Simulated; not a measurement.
Crystal: SrRh2.

```
Rh Sr
1.0
     0.00000    3.84750    3.84750
     3.84750    0.00000    3.84750
     3.84750    3.84750    0.00000
Rh Sr
4 2
Direct
  0.12500 0.62500 0.12500
  0.12500 0.12500 0.62500
  0.62500 0.12500 0.12500
  0.12500 0.12500 0.12500
  0.75000 0.75000 0.75000
  0.50000 0.50000 0.50000
```

* Program: an electronic-structure code
* Task: single point
* Functional: PBE
* Potentials or basis: built-in PAW
* Cutoff: 420 eV (not typed: the program's choice for these potentials)
* k mesh: 6 × 6 × 6
* Occupations: fermi-dirac, width 0.05 eV
* Spin: no spin polarisation

On this cell: pressure 2.6 GPa; largest force zero by symmetry; band gap on the k mesh none (metal or under the smearing width).

The same run follows on a disturbed copy (atoms moved at random, drawn with an rms of 0.05 Å):

```xyz
6
Lattice="0.0000 3.8475 3.8475 3.8475 0.0000 3.8475 3.8475 3.8475 0.0000" Properties=species:S:1:pos:R:3 pbc="T T T"
Rh    2.8462    0.9340    2.8772
Rh    2.8983    2.9213    0.9381
Rh    1.0154    2.9354    2.9058
Rh    0.9827    0.9456    0.9815
Sr    5.7388    5.8131    5.7859
Sr    3.8745    3.8459    3.8730
```

Task: What changes?

Result: The energy (extrapolated to zero smearing) moves by +5.4 meV/atom; pressure 2.8 GPa; largest force 0.388 eV/Å; band gap on the k mesh none (metal or under the smearing width).

Forces on the atoms (eV/Å):
```
Rh   0.113  0.249  0.035
Rh  -0.110 -0.055  0.189
Rh  -0.073 -0.168 -0.132
Rh  -0.017  0.179 -0.016
Sr   0.265 -0.284 -0.008
Sr  -0.177  0.079 -0.069
```

Stress tensor (GPa, compression positive):
```
 2.77  0.04 -0.02
 0.04  2.77  0.08
-0.02  0.08  2.77
```

Timing: of two timed runs behind this (PBE single point; inputs of 6 atoms), the shorter needed 3 s of wall time and the longer 23 s, on 2 threads of Arm Neoverse V2. Launch command: `dft run input.yaml --threads 2 --pin off --max-ram 5120MiB --backend cpu --events-out ev --progress --plain --runs-dir out`. The hosts were shared with other jobs. The program was a development build.
